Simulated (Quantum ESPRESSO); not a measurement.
Crystal: TaC.

```xyz
2
Lattice="0.0000 2.2230 2.2230 2.2230 0.0000 2.2230 2.2230 2.2230 0.0000" Properties=species:S:1:pos:R:3 pbc="T T T"
Ta    0.0000    0.0000    0.0000
C     2.2230    2.2230    2.2230
```

Base run:

- Program: Quantum ESPRESSO 7.5
- Functional: PBE
- Potentials or basis: PseudoDojo 0.4.1 SR PBE standard
- Cutoff: 1116 eV
- Density cutoff: 4463 eV
- k mesh: 10 × 10 × 10
- Occupations: fermi-dirac, width 0.05 eV
- Spin: no spin polarisation

Its results: band gap on the k mesh none (metal or under the smearing width); pressure 6.4 GPa.

Problem. After a change of settings the same cell gave: band gap on the k mesh none (metal or under the smearing width); pressure -1.7 GPa. Which change was it?
A. potentials or basis from PseudoDojo 0.4.1 SR PBE standard to PseudoDojo 0.4 FR PBE standard; spin from no spin polarisation to spin-orbit coupling, no magnetisation
B. functional from PBE to LDA; potentials or basis from PseudoDojo 0.4.1 SR PBE standard to PseudoDojo 0.4.1 SR LDA standard
C. functional from PBE to PBEsol; potentials or basis from PseudoDojo 0.4.1 SR PBE standard to PseudoDojo 0.4.1 SR PBEsol standard

Solution. C.

Caveats: spin-orbit coupling is left out, which moves the levels of the heavy elements.

Wall times with 2 atoms in the input: PBEsol band structure, 33 s; LDA band structure, 35 s; PBE band structure, 36 s; PBE band structure with spin-orbit coupling, 2.8 min. They ran on one thread of Arm Neoverse V2. This isn't a like-for-like benchmark. The hosts were shared, so the times are rough.
